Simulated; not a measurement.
MgGeP$_{2}$: input, output and frames of a trajectory

Level of theory: DFT PBEsol, scalar-relativistic, plane waves, PAW. Cutoff 420 eV, shifted (0.5, 0.5, 0.5 steps) 2×2×2 k-points, Fermi–Dirac smearing of 0.22 eV. The mesh is coarse. No spin polarisation.

16 atoms, starting at 1.10 times the perfect crystal's volume (space group I-42d, the cell as given, not relaxed at this level); constant energy, velocities drawn at 2600 K, fixed cell; 29 steps of 1.5 fs. The run is short and not equilibrated.

Self-consistency was reached.

Command:
```bash
dft run input.yaml --threads 4 --pin off --max-ram 5120MiB --backend cpu --events-out ev --progress --plain --runs-dir out
```

Input:
```yaml
crystal:
  lattice:
    - [2.9725969374, -2.9725969374, 5.4835061705]
    - [2.9725969374, -2.9725969374, -5.4835061705]
    - [5.9451938747, 5.9451938747, 0.0]
  atoms:
    - { symbol: Mg, position: [0.5, 0.5, 0.0] }
    - { symbol: Mg, position: [0.0, 0.0, 0.5] }
    - { symbol: Mg, position: [0.5, 0.0, 0.25] }
    - { symbol: Mg, position: [0.0, 0.5, 0.75] }
    - { symbol: Ge, position: [0.0, 0.0, 0.0] }
    - { symbol: Ge, position: [0.5, 0.5, 0.5] }
    - { symbol: Ge, position: [0.0, 0.5, 0.25] }
    - { symbol: Ge, position: [0.5, 0.0, 0.75] }
    - { symbol: P, position: [0.64021843, 0.39021843, 0.26521843] }
    - { symbol: P, position: [0.14021843, 0.89021843, 0.76521843] }
    - { symbol: P, position: [0.10978157, 0.85978157, 0.23478157] }
    - { symbol: P, position: [0.60978157, 0.35978157, 0.73478157] }
    - { symbol: P, position: [0.14021843, 0.39021843, 0.48478157] }
    - { symbol: P, position: [0.64021843, 0.89021843, 0.98478157] }
    - { symbol: P, position: [0.10978157, 0.35978157, 0.01521843] }
    - { symbol: P, position: [0.60978157, 0.85978157, 0.51521843] }
basis:
  ecutwfc: 420
kpoints:
  mp_grid: { grid: [2, 2, 2], shift: [0.5, 0.5, 0.5] }
hamiltonian:
  xc: pbesol
scf:
  occupations: { method: fermi_dirac, width: 0.2241 }
  lower_state_search: "off"
  convergence: { dr2_threshold: 1.0e-07 }
output:
  forces: true
  stress: true
md:
  timestep: 1.5
  n_steps: 29
  ensemble: nve
  temperature: 2600.0
  initial_velocities: maxwell_boltzmann
  seed: 43582
```

Output (its end):
```
...
SCF converged after 6 iterations
Free energy (F): -30583.422308 eV
Harris-Foulkes:  -30583.422308 eV  (|F-HF|=6.26e-8)
Internal energy: -30582.988060 eV  (E = F + TS)
E sigma→0 (E₀):  -30583.205184 eV
Entropy (-TS):   -0.434247 eV (-27.140 meV/atom)
Fermi energy:    5.312261 eV
--- Per-component energies (eV) ---
  E_band       = -2233.747882
  E_kinetic    = 1290.373965
  E_local      = -18939.108908  (includes V_loc(G=0)·N_el)
  E_nonlocal   = 2338.620988
  E_hartree    = 7689.202638
  E_xc         = -891.480799
  E_vxc        = -878.701200  (∫ρ·V_xc dr)
  E_paw        = -13475.735873  (= ΣΔE_a)
  E_vpaw       = -1423.329664  (= ΣTr[D̂ρ^β])
  E_aug_tail   = 0.001235  (compensation charges beyond the density's cutoff)
  E_ewald      = -8599.137269
  E_core_change = 4.275963  (= ΣΔE_core)
  E_smearing   = -0.434247  (= −TS)
  E_closure    = 0.000000  (closes the sum)
  Σ components = -30583.422308   (vs F -30583.422308, Δ=0.00e0)
--- Forces (eV/Å), atoms counted from 1 ---
  atom   1  Mg    -0.71772933    -0.87582654     0.34503559
  atom   2  Mg     0.57475682     0.00571755     0.42877562
  atom   3  Mg    -0.10442543     0.88968177    -0.53628500
  atom   4  Mg     0.32750254     0.59832648     0.41137717
  atom   5  Ge    -0.27815989    -0.88154693     0.58530046
  atom   6  Ge     0.76555409     0.94905590     0.84580808
  atom   7  Ge    -0.67720323    -0.34797859    -1.42684732
  atom   8  Ge    -0.10606445    -0.43242237    -1.16653629
  atom   9  P      0.03076297    -0.06293997     0.69507209
  atom  10  P      0.75225677     1.09464538    -0.98865996
  atom  11  P      1.06127047    -0.83493110     0.68279345
  atom  12  P     -0.04637234    -0.27928062    -1.17796815
  atom  13  P     -0.65189851     0.01934268     0.34378290
  atom  14  P     -0.15671904    -0.05259452     0.34260716
  atom  15  P     -0.43205705    -0.23672072    -0.20211402
  atom  16  P     -0.34146949     0.44746064     0.81793114
  max |Σ_I F_I| component: 7.29e-5 eV/Å
--- Stress (GPa, compression-positive) ---
       -3.438227      -0.311178      -0.506727
       -0.311178      -4.112030      -0.465675
       -0.506727      -0.465675      -3.366043
  P = ⅓ Tr σ = -3.6388 GPa (-36.388 kbar)
--- MD trajectory: 29 steps, t = 0.0 → 43.5 fs ---
  final state: T = 930.6 K   F+E_penalty+E_count = -30583.42230796 eV   E_kin = 1.804275 eV
  conserved energy: peak-to-peak 4.681e-3 eV (2.925e-4 eV/atom) over 43.5 fs
```

Frames along the run (Å, eV/Å; dE is the potential energy from the first frame):

```xyz
16
Lattice="2.973 -2.973 5.484 2.973 -2.973 -5.484 5.945 5.945 0.000" Properties=species:S:1:pos:R:3:forces:R:3 pbc="T T T" time_fs=0.00 dE_eV=0.0000 T_K=2600
Mg    2.973   -2.973    0.000    0.000    0.000    0.002
Mg    2.973    2.973    0.000    0.000    0.000    0.002
Mg    2.973    0.000    2.742    0.000    0.000    0.002
Mg    5.945    2.973   -2.742    0.000    0.000    0.002
Ge    0.000    0.000    0.000    0.000    0.000    0.047
Ge    5.945    0.000    0.000    0.000    0.000    0.047
Ge    2.973    0.000   -2.742    0.000    0.000    0.047
Ge    5.945    2.973    2.742    0.000    0.000    0.047
P     4.640   -1.486    1.371    0.163    0.053   -0.024
P     7.612    1.486   -4.113    0.163    0.053   -0.024
P     4.278   -1.486   -4.113   -0.163   -0.053   -0.024
P     7.251    1.486    1.371   -0.163   -0.053   -0.024
P     4.459    1.305   -1.371   -0.053   -0.163   -0.024
P    10.404    1.305   -1.371   -0.053   -0.163   -0.024
P     1.486   -1.305   -1.371    0.053    0.163   -0.024
P     7.431   -1.305   -1.371    0.053    0.163   -0.024
16
Lattice="2.973 -2.973 5.484 2.973 -2.973 -5.484 5.945 5.945 0.000" Properties=species:S:1:pos:R:3:forces:R:3 pbc="T T T" time_fs=3.00 dE_eV=0.0979 T_K=2550
Mg    2.998   -2.914   -0.033   -0.076   -0.295    0.182
Mg    2.947    2.957   -0.017    0.120   -0.031    0.045
Mg    2.982   -0.049    2.717   -0.195    0.306   -0.019
Mg    5.941    2.955   -2.766    0.086    0.149    0.133
Ge   -0.009    0.016   -0.004   -0.169   -0.292    0.234
Ge    5.949   -0.014   -0.020    0.236   -0.005    0.344
Ge    2.987    0.018   -2.717   -0.172    0.080   -0.072
Ge    5.941    2.966    2.754    0.019   -0.034    0.022
P     4.623   -1.472    1.374    0.495   -0.078   -0.046
P     7.578    1.436   -4.076    0.380    0.373   -0.401
P     4.235   -1.453   -4.126    0.125   -0.286    0.094
P     7.258    1.500    1.400   -0.123   -0.137   -0.384
P     4.502    1.302   -1.361   -0.332   -0.045   -0.111
P    10.401    1.309   -1.380   -0.114   -0.183    0.009
P     1.510   -1.296   -1.353   -0.192    0.238   -0.156
P     7.438   -1.336   -1.400   -0.088    0.241    0.125
16
Lattice="2.973 -2.973 5.484 2.973 -2.973 -5.484 5.945 5.945 0.000" Properties=species:S:1:pos:R:3:forces:R:3 pbc="T T T" time_fs=6.00 dE_eV=0.3495 T_K=2420
Mg    3.024   -2.857   -0.064   -0.089   -0.589    0.342
Mg    2.922    2.942   -0.034    0.241   -0.065    0.098
Mg    2.991   -0.098    2.692   -0.401    0.607    0.028
Mg    5.937    2.937   -2.790    0.147    0.281    0.247
Ge   -0.018    0.031   -0.007   -0.273   -0.517    0.359
Ge    5.953   -0.029   -0.040    0.450   -0.053    0.628
Ge    3.001    0.035   -2.692   -0.323    0.140   -0.181
Ge    5.938    2.959    2.766    0.047   -0.063    0.000
P     4.608   -1.457    1.377    0.851   -0.225   -0.107
P     7.545    1.388   -4.040    0.518    0.611   -0.711
P     4.192   -1.421   -4.138    0.373   -0.472    0.175
P     7.264    1.513    1.428   -0.084   -0.216   -0.687
P     4.544    1.299   -1.351   -0.615    0.094   -0.207
P    10.398    1.313   -1.389   -0.174   -0.189    0.043
P     1.533   -1.286   -1.336   -0.440    0.354   -0.292
P     7.445   -1.366   -1.428   -0.226    0.305    0.265
16
Lattice="2.973 -2.973 5.484 2.973 -2.973 -5.484 5.945 5.945 0.000" Properties=species:S:1:pos:R:3:forces:R:3 pbc="T T T" time_fs=10.50 dE_eV=0.9374 T_K=2118
Mg    3.062   -2.775   -0.110   -0.015   -1.017    0.540
Mg    2.886    2.918   -0.059    0.413   -0.114    0.188
Mg    3.002   -0.166    2.656   -0.739    1.037    0.201
Mg    5.933    2.913   -2.823    0.198    0.449    0.378
Ge   -0.032    0.052   -0.012   -0.347   -0.757    0.466
Ge    5.959   -0.050   -0.068    0.728   -0.182    1.012
Ge    3.021    0.062   -2.655   -0.504    0.189   -0.331
Ge    5.932    2.948    2.785    0.098   -0.098   -0.035
P     4.590   -1.437    1.380    1.408   -0.467   -0.260
P     7.498    1.318   -3.991    0.619    0.847   -1.068
P     4.130   -1.376   -4.156    0.667   -0.665    0.247
P     7.274    1.532    1.466   -0.023   -0.322   -1.035
P     4.604    1.294   -1.338   -1.018    0.325   -0.355
P    10.392    1.317   -1.402   -0.255   -0.173    0.095
P     1.564   -1.268   -1.311   -0.811    0.573   -0.493
P     7.454   -1.409   -1.469   -0.418    0.376    0.451
16
Lattice="2.973 -2.973 5.484 2.973 -2.973 -5.484 5.945 5.945 0.000" Properties=species:S:1:pos:R:3:forces:R:3 pbc="T T T" time_fs=13.50 dE_eV=1.4073 T_K=1876
Mg    3.087   -2.724   -0.138    0.071   -1.276    0.640
Mg    2.863    2.901   -0.074    0.514   -0.144    0.251
Mg    3.006   -0.206    2.632   -0.974    1.293    0.350
Mg    5.931    2.898   -2.844    0.213    0.543    0.439
Ge   -0.042    0.065   -0.014   -0.363   -0.869    0.505
Ge    5.965   -0.065   -0.085    0.880   -0.281    1.228
Ge    3.034    0.081   -2.631   -0.591    0.196   -0.428
Ge    5.928    2.941    2.797    0.133   -0.115   -0.067
P     4.583   -1.425    1.381    1.764   -0.622   -0.382
P     7.469    1.274   -3.961    0.641    0.942   -1.243
P     4.091   -1.348   -4.168    0.814   -0.743    0.278
P     7.281    1.544    1.488    0.017   -0.382   -1.202
P     4.641    1.292   -1.331   -1.250    0.475   -0.440
P    10.387    1.319   -1.410   -0.298   -0.149    0.128
P     1.583   -1.255   -1.296   -1.043    0.722   -0.613
P     7.458   -1.437   -1.495   -0.528    0.408    0.556
16
Lattice="2.973 -2.973 5.484 2.973 -2.973 -5.484 5.945 5.945 0.000" Properties=species:S:1:pos:R:3:forces:R:3 pbc="T T T" time_fs=16.50 dE_eV=1.8840 T_K=1630
Mg    3.113   -2.678   -0.163    0.160   -1.497    0.708
Mg    2.843    2.884   -0.089    0.600   -0.168    0.312
Mg    3.007   -0.243    2.610   -1.189    1.503    0.490
Mg    5.929    2.886   -2.864    0.220    0.622    0.482
Ge   -0.053    0.078   -0.016   -0.364   -0.951    0.528
Ge    5.972   -0.080   -0.101    1.000   -0.368    1.401
Ge    3.046    0.099   -2.607   -0.653    0.184   -0.528
Ge    5.925    2.934    2.809    0.163   -0.129   -0.111
P     4.580   -1.415    1.382    2.070   -0.749   -0.490
P     7.442    1.233   -3.935    0.643    1.002   -1.372
P     4.054   -1.322   -4.178    0.927   -0.787    0.306
P     7.287    1.554    1.506    0.053   -0.429   -1.323
P     4.674    1.291   -1.324   -1.436    0.606   -0.502
P    10.382    1.321   -1.418   -0.331   -0.118    0.162
P     1.598   -1.240   -1.283   -1.243    0.847   -0.707
P     7.461   -1.463   -1.519   -0.620    0.431    0.645
16
Lattice="2.973 -2.973 5.484 2.973 -2.973 -5.484 5.945 5.945 0.000" Properties=species:S:1:pos:R:3:forces:R:3 pbc="T T T" time_fs=19.50 dE_eV=2.3210 T_K=1405
Mg    3.139   -2.638   -0.186    0.225   -1.662    0.737
Mg    2.824    2.867   -0.103    0.669   -0.186    0.368
Mg    3.003   -0.274    2.589   -1.350    1.646    0.584
Mg    5.929    2.876   -2.881    0.223    0.685    0.507
Ge   -0.064    0.089   -0.017   -0.356   -1.008    0.541
Ge    5.980   -0.095   -0.115    1.081   -0.421    1.521
Ge    3.057    0.118   -2.584   -0.692    0.157   -0.632
Ge    5.922    2.927    2.821    0.184   -0.143   -0.172
P     4.583   -1.407    1.381    2.287   -0.824   -0.552
P     7.416    1.194   -3.913    0.636    1.036   -1.456
P     4.020   -1.298   -4.188    1.010   -0.806    0.335
P     7.294    1.563    1.521    0.083   -0.464   -1.404
P     4.703    1.292   -1.319   -1.565    0.701   -0.528
P    10.375    1.322   -1.425   -0.354   -0.084    0.195
P     1.610   -1.222   -1.272   -1.391    0.925   -0.764
P     7.462   -1.488   -1.542   -0.690    0.447    0.719
16
Lattice="2.973 -2.973 5.484 2.973 -2.973 -5.484 5.945 5.945 0.000" Properties=species:S:1:pos:R:3:forces:R:3 pbc="T T T" time_fs=24.00 dE_eV=2.8251 T_K=1145
Mg    3.179   -2.589   -0.216    0.229   -1.779    0.704
Mg    2.801    2.839   -0.121    0.738   -0.197    0.435
Mg    2.988   -0.309    2.562   -1.418    1.708    0.578
Mg    5.929    2.865   -2.904    0.229    0.751    0.518
Ge   -0.081    0.103   -0.018   -0.336   -1.055    0.552
Ge    5.994   -0.119   -0.132    1.128   -0.406    1.592
Ge    3.072    0.146   -2.551   -0.721    0.097   -0.799
Ge    5.917    2.915    2.839    0.192   -0.169   -0.296
P     4.601   -1.399    1.377    2.369   -0.810   -0.501
P     7.381    1.142   -3.888    0.624    1.055   -1.508
P     3.974   -1.267   -4.200    1.089   -0.806    0.389
P     7.304    1.574    1.536    0.110   -0.487   -1.463
P     4.738    1.298   -1.314   -1.637    0.752   -0.487
P    10.364    1.324   -1.436   -0.369   -0.038    0.246
P     1.621   -1.190   -1.260   -1.479    0.922   -0.762
P     7.460   -1.524   -1.572   -0.748    0.463    0.804
16
Lattice="2.973 -2.973 5.484 2.973 -2.973 -5.484 5.945 5.945 0.000" Properties=species:S:1:pos:R:3:forces:R:3 pbc="T T T" time_fs=27.00 dE_eV=3.0387 T_K=1035
Mg    3.207   -2.563   -0.233    0.156   -1.765    0.639
Mg    2.789    2.820   -0.131    0.761   -0.193    0.465
Mg    2.972   -0.325    2.547   -1.329    1.650    0.465
Mg    5.930    2.862   -2.918    0.237    0.773    0.511
Ge   -0.093    0.111   -0.017   -0.322   -1.065    0.556
Ge    6.005   -0.136   -0.142    1.111   -0.318    1.567
Ge    3.081    0.165   -2.530   -0.725    0.048   -0.915
Ge    5.914    2.907    2.850    0.179   -0.194   -0.403
P     4.620   -1.397    1.372    2.240   -0.718   -0.364
P     7.360    1.112   -3.876    0.622    1.056   -1.496
P     3.947   -1.249   -4.207    1.117   -0.798    0.431
P     7.311    1.580    1.541    0.113   -0.484   -1.468
P     4.756    1.304   -1.313   -1.603    0.718   -0.405
P    10.355    1.325   -1.442   -0.366   -0.015    0.280
P     1.623   -1.166   -1.254   -1.439    0.834   -0.707
P     7.456   -1.546   -1.589   -0.753    0.470    0.844
16
Lattice="2.973 -2.973 5.484 2.973 -2.973 -5.484 5.945 5.945 0.000" Properties=species:S:1:pos:R:3:forces:R:3 pbc="T T T" time_fs=30.00 dE_eV=3.1627 T_K=971
Mg    3.236   -2.545   -0.247    0.028   -1.684    0.554
Mg    2.780    2.800   -0.139    0.766   -0.178    0.482
Mg    2.951   -0.335    2.533   -1.148    1.534    0.286
Mg    5.933    2.861   -2.929    0.250    0.778    0.497
Ge   -0.105    0.118   -0.016   -0.308   -1.058    0.561
Ge    6.017   -0.153   -0.149    1.066   -0.170    1.492
Ge    3.089    0.185   -2.511   -0.722   -0.007   -1.031
Ge    5.912    2.899    2.861    0.150   -0.226   -0.525
P     4.646   -1.396    1.366    1.977   -0.582   -0.165
P     7.340    1.083   -3.868    0.629    1.053   -1.453
P     3.923   -1.233   -4.213    1.130   -0.790    0.477
P     7.319    1.585    1.542    0.104   -0.466   -1.450
P     4.769    1.312   -1.313   -1.510    0.636   -0.289
P    10.345    1.326   -1.447   -0.354   -0.001    0.312
P     1.621   -1.139   -1.250   -1.327    0.687   -0.620
P     7.450   -1.567   -1.604   -0.732    0.475    0.871
16
Lattice="2.973 -2.973 5.484 2.973 -2.973 -5.484 5.945 5.945 0.000" Properties=species:S:1:pos:R:3:forces:R:3 pbc="T T T" time_fs=33.00 dE_eV=3.2200 T_K=941
Mg    3.264   -2.532   -0.260   -0.136   -1.549    0.468
Mg    2.773    2.780   -0.146    0.752   -0.154    0.487
Mg    2.927   -0.340    2.520   -0.908    1.386    0.073
Mg    5.936    2.862   -2.938    0.266    0.765    0.479
Ge   -0.118    0.123   -0.014   -0.296   -1.038    0.566
Ge    6.031   -0.170   -0.155    1.003    0.032    1.377
Ge    3.097    0.204   -2.492   -0.714   -0.068   -1.142
Ge    5.910    2.891    2.871    0.108   -0.265   -0.661
P     4.678   -1.397    1.360    1.611   -0.431    0.064
P     7.323    1.058   -3.865    0.644    1.052   -1.382
P     3.903   -1.219   -4.218    1.131   -0.788    0.525
P     7.327    1.588    1.538    0.083   -0.436   -1.414
P     4.778    1.322   -1.313   -1.368    0.517   -0.148
P    10.333    1.326   -1.451   -0.331    0.004    0.339
P     1.616   -1.111   -1.248   -1.160    0.497   -0.516
P     7.442   -1.586   -1.616   -0.685    0.477    0.885
16
Lattice="2.973 -2.973 5.484 2.973 -2.973 -5.484 5.945 5.945 0.000" Properties=species:S:1:pos:R:3:forces:R:3 pbc="T T T" time_fs=37.50 dE_eV=3.2388 T_K=931
Mg    3.306   -2.523   -0.275   -0.405   -1.283    0.371
Mg    2.768    2.748   -0.152    0.700   -0.098    0.473
Mg    2.883   -0.337    2.501   -0.522    1.154   -0.242
Mg    5.942    2.870   -2.949    0.295    0.714    0.447
Ge   -0.138    0.129   -0.010   -0.284   -0.985    0.574
Ge    6.054   -0.196   -0.161    0.896    0.402    1.158
Ge    3.106    0.232   -2.467   -0.700   -0.174   -1.289
Ge    5.906    2.878    2.885    0.024   -0.335   -0.879
P     4.733   -1.401    1.351    0.951   -0.229    0.393
P     7.300    1.026   -3.867    0.682    1.060   -1.236
P     3.878   -1.203   -4.222    1.113   -0.797    0.597
P     7.339    1.591    1.526    0.035   -0.375   -1.330
P     4.785    1.339   -1.315   -1.090    0.302    0.078
P    10.315    1.328   -1.456   -0.274   -0.006    0.363
P     1.601   -1.066   -1.248   -0.853    0.176   -0.360
P     7.427   -1.612   -1.630   -0.568    0.473    0.881
16
Lattice="2.973 -2.973 5.484 2.973 -2.973 -5.484 5.945 5.945 0.000" Properties=species:S:1:pos:R:3:forces:R:3 pbc="T T T" time_fs=40.50 dE_eV=3.2374 T_K=932
Mg    3.332   -2.523   -0.284   -0.573   -1.082    0.342
Mg    2.768    2.726   -0.155    0.645   -0.050    0.454
Mg    2.852   -0.331    2.487   -0.292    1.014   -0.412
Mg    5.948    2.879   -2.955    0.313    0.662    0.428
Ge   -0.151    0.132   -0.006   -0.280   -0.937    0.580
Ge    6.071   -0.212   -0.163    0.828    0.674    1.000
Ge    3.112    0.251   -2.452   -0.689   -0.256   -1.368
Ge    5.904    2.868    2.893   -0.040   -0.385   -1.026
P     4.773   -1.405    1.347    0.487   -0.131    0.569
P     7.287    1.009   -3.873    0.715    1.073   -1.118
P     3.865   -1.194   -4.222    1.091   -0.812    0.642
P     7.347    1.591    1.513   -0.004   -0.328   -1.259
P     4.785    1.352   -1.315   -0.877    0.156    0.220
P    10.302    1.329   -1.458   -0.221   -0.025    0.362
P     1.588   -1.035   -1.249   -0.639   -0.037   -0.272
P     7.414   -1.628   -1.636   -0.463    0.464    0.858
16
Lattice="2.973 -2.973 5.484 2.973 -2.973 -5.484 5.945 5.945 0.000" Properties=species:S:1:pos:R:3:forces:R:3 pbc="T T T" time_fs=43.50 dE_eV=3.2399 T_K=931
Mg    3.357   -2.526   -0.291   -0.718   -0.876    0.345
Mg    2.770    2.704   -0.155    0.575    0.006    0.429
Mg    2.820   -0.320    2.472   -0.104    0.890   -0.536
Mg    5.955    2.889   -2.958    0.328    0.598    0.411
Ge   -0.165    0.133   -0.002   -0.278   -0.882    0.585
Ge    6.088   -0.228   -0.164    0.766    0.949    0.846
Ge    3.116    0.270   -2.439   -0.677   -0.348   -1.427
Ge    5.902    2.859    2.900   -0.106   -0.432   -1.167
P     4.815   -1.409    1.344    0.031   -0.063    0.695
P     7.276    0.994   -3.881    0.752    1.095   -0.989
P     3.855   -1.189   -4.221    1.061   -0.835    0.683
P     7.355    1.590    1.496   -0.046   -0.279   -1.178
P     4.783    1.365   -1.316   -0.652    0.019    0.344
P    10.288    1.330   -1.459   -0.157   -0.053    0.343
P     1.574   -1.004   -1.251   -0.432   -0.237   -0.202
P     7.401   -1.643   -1.640   -0.341    0.447    0.818
```

Wall times with 16 atoms in the input: PBEsol single point, 3.2 s; PBEsol dynamics run, 65 s. They ran on 4 threads (processor not recorded). This isn't a like-for-like benchmark. The program was a development build.
